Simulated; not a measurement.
# Te2Rh: a trial structure relaxed, part 4 of 4

Aim: relax Te2Rh from this start, structure reported for this formula (Pa-3, No. 205), and see where it ends.

DFT PBE, scalar-relativistic, plane waves, PAW.

## 5. Changed: ecutrho_ratio 9, xc lda, ecutwfc left out

Input file input.yaml:

```yaml
crystal:
  lattice:
    - [6.5297591485, 0.0, 0.0]
    - [0.0, 6.5297591485, 0.0]
    - [0.0, 0.0, 6.5297591485]
  atoms:
    - { symbol: Te, position: [0.3683972351, 0.3683972351, 0.3683972351] }
    - { symbol: Te, position: [0.1316027649, 0.6316027649, 0.8683972351] }
    - { symbol: Te, position: [0.8683972351, 0.1316027649, 0.6316027649] }
    - { symbol: Te, position: [0.6316027649, 0.8683972351, 0.1316027649] }
    - { symbol: Te, position: [0.6316027649, 0.6316027649, 0.6316027649] }
    - { symbol: Te, position: [0.8683972351, 0.3683972351, 0.1316027649] }
    - { symbol: Te, position: [0.1316027649, 0.8683972351, 0.3683972351] }
    - { symbol: Te, position: [0.3683972351, 0.1316027649, 0.8683972351] }
    - { symbol: Rh, position: [0.0, 0.0, 0.0] }
    - { symbol: Rh, position: [0.5, 0.0, 0.5] }
    - { symbol: Rh, position: [0.5, 0.5, 0.0] }
    - { symbol: Rh, position: [0.0, 0.5, 0.5] }
basis:
  ecutrho_ratio: 9
kpoints:
  mp_grid: { grid: [6, 6, 6] }
hamiltonian:
  xc: lda
scf:
  occupations: { method: gaussian, width: 0.1 }
output:
  forces: true
  eigenvalues: true
  stress: true
relax:
  adjacent_minimum: "off"
  f_tol: 0.01
  max_steps: 80
  cell: { stress_tol: 0.05 }
```

Command:

```sh
$ dft run input.yaml --threads 1 --pin off --max-ram 2560MiB --backend cpu --events-out ev --progress --plain --runs-dir out
```

The program printed:

```text
Warning: RAYON_NUM_THREADS=1 ignored (pool sized by the plan → 1); use --threads N
Engine: dft, x86_64-unknown-linux-gnu
Pseudopotentials: kind: paw
Pseudopotential: Te, paw, valence charge 16, recommended cutoff 420 eV (normal), Te.paw
Pseudopotential: Rh, paw, valence charge 17, recommended cutoff 420 eV (normal), Rh.paw
Functional definition: SPW92
  exchange = slater_x
  correlation = pw_c
Crystal: 12 atoms, lattice volume = 278.414 Å³
Basis set: ecut = 420 eV, 5449 PW (Γ)
Bands: 118, of which v1, the nominal top of the filled ones, is band 98 counted from 1 (97 counted from 0)
Symmetry: 24 space group operations
Space group: Pa-3 (ITA 205), of the structure as read, at distance tolerance 6.5e-5 Å
k-points: 24 of 216
Non-local potential: Te, projectors of the file, l = 0: 2, l = 1: 2, l = 2: 2, l = 3: 2
Non-local potential: Rh, projectors of the file, l = 0: 3, l = 1: 2, l = 2: 2, l = 3: 1
PAW form: soft (Blöchl's): semilocal exchange-correlation on the pseudo side does not see the compensation charge
PAW frozen core: Te, regenerated for the run's functional, and the local potential with it (the file was generated under x = pbe(κ = 0.804, μ = 0.2195149727645171), c = pbe(β = 0.06672455060314922))
PAW frozen core: Rh, regenerated for the run's functional, and the local potential with it (the file was generated under x = pbe(κ = 0.804, μ = 0.2195149727645171), c = pbe(β = 0.06672455060314922))
PAW one-centre angular grid: Te, 590 points (default); XC on 64 Gauss nodes
PAW one-centre angular grid: Rh, 590 points (default); XC on 64 Gauss nodes
Initial density: superposition of atomic densities (neutral atoms: chi_scale 0, normalization atom), corrected by the library's trained network
Initial wavefunctions: pseudopotential atomic-orbital guess
Functional: x = slater, c = lda
SCF iter   1: F=—  HF=-79737.168949 eV  |F-HF|=—  |Δ(HF+E_count)|=         —  Δρ=9.53e-3  dr2=1.66e-1  ethr=1.77e-3  ⟨swp⟩=6.1  Hψ=10297  notcnv=0  defer=62
preconditioner: auto → Kerker (q_TF=auto, 2.573 Å⁻¹)  [metal: Δε(μ)=0.010 eV  Ē_g=8.315 eV  σ=0.100 eV  W_gap=0.06  n_scr=80 (ndim 8)  ℏωp=20.4 eV  f_vac=0.000  D(μ)=8.17/eV (n_scr^D=56)]
SCF iter   2: F=—  HF=-79737.141487 eV  |F-HF|=—  |Δ(HF+E_count)|=   2.75e-2  Δρ=4.90e-3  dr2=4.54e-2  ethr=8.48e-5  ⟨swp⟩=2.0  Hψ=3565  notcnv=0  defer=78
SCF iter   3: F=—  HF=-79737.131710 eV  |F-HF|=—  |Δ(HF+E_count)|=   9.78e-3  Δρ=7.07e-4  dr2=1.53e-3  ethr=2.31e-5  ⟨swp⟩=2.0  Hψ=3043  notcnv=0  defer=78
SCF iter   4: F=—  HF=-79737.131216 eV  |F-HF|=—  |Δ(HF+E_count)|=   4.94e-4  Δρ=1.81e-4  dr2=1.24e-4  ethr=7.81e-7  ⟨swp⟩=2.0  Hψ=3610  notcnv=0  defer=78
SCF iter   5: F=—  HF=-79737.131196 eV  |F-HF|=—  |Δ(HF+E_count)|=   2.04e-5  Δρ=4.72e-5  dr2=6.29e-6  ethr=6.35e-8  ⟨swp⟩=2.0  Hψ=3585  notcnv=0  defer=78
SCF iter   6: F=—  HF=-79737.131065 eV  |F-HF|=—  |Δ(HF+E_count)|=   1.31e-4  Δρ=1.01e-5  dr2=2.58e-7  ethr=3.21e-9  ⟨swp⟩=2.0  Hψ=3533  notcnv=0  defer=78
SCF iter   7: F=-79737.131065 eV  HF=-79737.131065 eV  |F-HF|=1.53e-8  |Δ(HF+E_count)|=   1.44e-8  Δρ=2.90e-6  dr2=2.99e-8  ethr=5.10e-11  ⟨swp⟩=10.6  Hψ=13016  notcnv=0
SCF 1 converged in 7 iterations: F = -79737.131065 eV  dr2 = 2.99e-8
relax step   1: F+E_penalty+E_count = -79737.13106463 eV  Δ(F+E_penalty+E_count) = +0.000e0 eV  max|allowed force component| = 5.335e-3 eV/Å  Δτ_max = 0.0000 Å  P = -6.682 GPa  Ω = 278.414 Å³  (7 SCF iters, dr2 threshold 1.00e-7 eV, accepted)
[... 14 lines left out ...]
relax step   2: F+E_penalty+E_count = -79736.69694895 eV  Δ(F+E_penalty+E_count) = +4.341e-1 eV  max|allowed force component| = 2.640e-1 eV/Å  Δτ_max = 0.0173 Å  P = +13.002 GPa  Ω = 239.589 Å³  energy of the carried Pulay correction = +1.357e-2 eV  (6 SCF iters, dr2 threshold 1.20e-6 eV, rejected (line search))
[... 14 lines left out ...]
relax step   3: F+E_penalty+E_count = -79737.51761852 eV  Δ(F+E_penalty+E_count) = -3.866e-1 eV  max|allowed force component| = 2.181e-2 eV/Å  Δτ_max = 0.0158 Å  P = -1.206 GPa  Ω = 263.460 Å³  energy of the carried Pulay correction = +4.997e-3 eV  (9 SCF iters, accepted)
[... 13 lines left out ...]
relax step   4: F+E_penalty+E_count = -79737.52889107 eV  Δ(F+E_penalty+E_count) = -1.127e-2 eV  max|allowed force component| = 4.472e-3 eV/Å  Δτ_max = 0.0040 Å  P = +0.176 GPa  Ω = 260.470 Å³  energy of the carried Pulay correction = +6.029e-3 eV  (6 SCF iters, dr2 threshold 1.20e-6 eV, accepted)
[... 12 lines left out ...]
relax step   5: F+E_penalty+E_count = -79737.52898896 eV  Δ(F+E_penalty+E_count) = -9.789e-5 eV  max|allowed force component| = 1.773e-5 eV/Å  Δτ_max = 0.0007 Å  P = +0.002 GPa  Ω = 260.834 Å³  energy of the carried Pulay correction = +5.903e-3 eV  (6 SCF iters, dr2 threshold 7.78e-8 eV, accepted)
[... 10 lines left out ...]
relax step   6: F+E_penalty+E_count = -79737.52303083 eV  Δ(F+E_penalty+E_count) = +5.958e-3 eV  max|allowed force component| = 6.470e-6 eV/Å  Δτ_max = 0.0000 Å  P = +0.001 GPa  Ω = 260.834 Å³  stress off target by 6.46e-4 GPa  SCF on the basis re-selected at this cell (its energy is not comparable with the rows above)  (6 SCF iters)
basis re-selected at this cell: Δ(F+E_penalty+E_count) = +5.958e-3 eV, ΔP = -0.001 GPa vs the last step (what re-selecting the basis moved, of the pressure what is left beyond the Pulay correction that the steps carried, after the strain that the cell walked since its last selection, with what the two solves' SCF thresholds leave and, on support functions, any second-order correction that the steps lacked; it is no measure of the basis error at this ecutwfc). This SCF's stress stands 6.46e-4 GPa from its target on what of the cell is left free (relax.cell.stress_tol is 5.00e-2 GPa) and its largest allowed force component is 6.47e-6 eV/Å (relax.f_tol is 1.00e-2 eV/Å): within both
SCF converged after 6 iterations
Free energy (F): -79737.523031 eV
Harris-Foulkes:  -79737.523031 eV  (|F-HF|=1.46e-11)
Internal energy: -79737.489011 eV  (E = F + TS)
E sigma→0 (E₀):  -79737.506021 eV
Entropy (-TS):   -0.034020 eV (-2.835 meV/atom)
Fermi energy:    14.976779 eV
--- Per-component energies (eV) ---
  E_band       = -2263.808824
  E_kinetic    = 3776.226710
  E_local      = -16115.131587  (includes V_loc(G=0)·N_el)
  E_nonlocal   = -988.134759
  E_hartree    = 8600.375777
  E_xc         = -1884.501662
  E_vxc        = -1966.518814  (∫ρ·V_xc dr)
  E_paw        = -49945.158611  (= ΣΔE_a)
  E_vpaw       = -4171.002082  (= ΣTr[D̂ρ^β])
  E_aug_tail   = -0.000020  (compensation charges beyond the density's cutoff)
  E_ewald      = -23189.084077
  E_core_change = 7.919218  (= ΣΔE_core)
  E_smearing   = -0.034020  (= −TS)
  E_closure    = 0.000000  (closes the sum)
  Σ components = -79737.523031   (vs F -79737.523031, Δ=0.00e0)
--- Forces (eV/Å), atoms counted from 1 ---
  atom   1  Te    -0.00000647    -0.00000647    -0.00000647
  atom   2  Te     0.00000647     0.00000647    -0.00000647
  atom   3  Te    -0.00000647     0.00000647     0.00000647
  atom   4  Te     0.00000647    -0.00000647     0.00000647
  atom   5  Te     0.00000647     0.00000647     0.00000647
  atom   6  Te    -0.00000647    -0.00000647     0.00000647
  atom   7  Te     0.00000647    -0.00000647    -0.00000647
  atom   8  Te    -0.00000647     0.00000647    -0.00000647
  atom   9  Rh    -0.00000000    -0.00000000    -0.00000000
  atom  10  Rh    -0.00000000    -0.00000000     0.00000000
  atom  11  Rh    -0.00000000    -0.00000000    -0.00000000
  atom  12  Rh    -0.00000000    -0.00000000     0.00000000
  max |Σ_I F_I| component: 2.00e-18 eV/Å
--- Stress (GPa, compression-positive) ---
        0.000646       0.000000      -0.000000
        0.000000       0.000646      -0.000000
       -0.000000      -0.000000       0.000646
  P = ⅓ Tr σ = 0.0006 GPa (0.006 kbar)
--- Band table (eV; the first three rows and the last of 24) ---
  k-point 0: bands = ["-63.6281", "-63.6280", "-63.6280", "-63.6280", "-31.6885", "-31.6885", "-31.6885", "-31.6878", "-31.6878", "-31.6877", "-31.6877", "-31.6877", "-31.5453", "-31.5453", "-31.5453", "-31.5453", "-22.7410", "-22.7410", "-22.7410", "-22.7347", "-22.6957", "-22.6957", "-22.6957", "-22.6866", "-22.6866", "-22.6850", "-22.6850", "-22.6850", "-22.6735", "-22.6735", "-22.6706", "-22.6706", "-22.6706", "-22.6658", "-22.6645", "-22.6645", "-22.6645", "-22.6579", "-22.6579", "-22.6579", "-22.6436", "-22.6436", "-22.6436", "-22.6385", "-22.6385", "-22.6385", "-22.6351", "-22.6351", "-22.6351", "-22.6344", "-22.6344", "-22.6323", "-22.6323", "-22.6302", "-22.6302", "-22.6302", "0.3593", "2.3829", "2.3829", "2.3829", "3.2289", "3.2289", "3.2289", "4.5725", "8.3555", "8.3555", "8.3555", "9.4554", "9.4554", "9.4554", "9.7102", "9.7102", "9.7102", "10.2699", "10.2699", "10.4053", "10.4053", "10.5483", "10.5483", "10.5483", "11.8511", "12.0599", "12.0599", "12.0599", "12.2296", "12.2296", "12.3788", "12.3788", "12.3788", "12.7813", "13.0228", "13.0228", "13.0228", "13.1491", "13.1491", "13.1491", "13.7192", "14.4886", "14.4886", "14.4886", "16.6717", "16.6717", "16.6717", "17.1068", "17.1068", "17.1068", "18.1509", "18.1509", "20.0923", "20.0923", "20.0923", "20.2928", "21.0411", "21.0411", "21.0411", "22.0571", "22.3498", "22.3498"]
[... 3 lines left out ...]
--- Relaxed structure (5 steps of the walk, 4 accepted, 1 SCFs on fresh bases) ---
  F+E_penalty+E_count = -79737.52303083 eV   max|allowed force component| = 6.470e-6 eV/Å   (the final SCF, on the basis selected at the relaxed cell)
  cell:  # Å, volume = 260.8337 Å³
    - [6.389318736519096, 2.8888949165808538e-33, -5.7777898331617076e-34]
    - [1.765435782354966e-33, 6.389318736519096, 8.909215700307318e-52]
    - [-5.7777898331617076e-34, 0.0, 6.389318736519096]
  atoms:
    - { symbol: Te, position: [0.3672963538494556, 0.3672963538494556, 0.3672963538494556] }
    - { symbol: Te, position: [0.1327036461505445, 0.6327036461505446, 0.8672963538494555] }
    - { symbol: Te, position: [0.8672963538494555, 0.1327036461505445, 0.6327036461505446] }
    - { symbol: Te, position: [0.6327036461505446, 0.8672963538494555, 0.1327036461505445] }
    - { symbol: Te, position: [0.6327036461505446, 0.6327036461505446, 0.6327036461505446] }
    - { symbol: Te, position: [0.8672963538494555, 0.3672963538494556, 0.1327036461505445] }
    - { symbol: Te, position: [0.1327036461505445, 0.8672963538494555, 0.3672963538494556] }
    - { symbol: Te, position: [0.3672963538494556, 0.1327036461505445, 0.8672963538494555] }
    - { symbol: Rh, position: [3.320802951007971e-20, -2.2138686340053066e-20, 6.64160590201594e-20] }
    - { symbol: Rh, position: [0.5000000000000001, -2.2138686340053136e-20, 0.5000000000000001] }
    - { symbol: Rh, position: [0.5000000000000001, 0.5000000000000001, 6.641605902015945e-20] }
    - { symbol: Rh, position: [3.320802951007977e-20, 0.5000000000000001, 0.5000000000000001] }
```

Wall time 4.6 min (1 thread of Intel Xeon Platinum 8488C (Sapphire Rapids), shared host); peak memory 1.1 GiB.

```csv
run,ending,energy change,pressure (GPa),gap (eV),force (eV/Å),cycles,time
step 4,converged,-,0.0,0.00,0.02,-,97 s
variant,converged,not comparable,0.0,0.00,0.00,-,4.6 min
```

Total energies don't compare across a change of functional; the final volume goes from 278.41 to 260.83 Å³. The numerical grids changed too. Cost: 4.6 min against 97 s.

## 6. Results

What follows sums up all 4 parts. Changes of volume or cell count from the first structure of part 1.

Formation energies count from the elements, computed with the same settings in runs not shown here.

```
                          quantity                                                                      value
                              cell  a = 6.530 Å, b = 6.530 Å, c = 6.530 Å, α = 90.00°, β = 90.00°, γ = 90.00°
                       space group                                                             Pa-3 (No. 205)
                            volume                                                              23.20 Å³/atom
                   gap on the mesh                                                               none (metal)
formation energy from the elements                                                             -0.389 eV/atom
```

In words: The space group stayed Pa-3, and from the first guess the volume went from 22.27 to 23.20 Å³/atom. With -0.39 eV/atom it lies under the elements, which doesn't yet make it stable against other compounds of them. The runs treat Te without spin-orbit coupling.
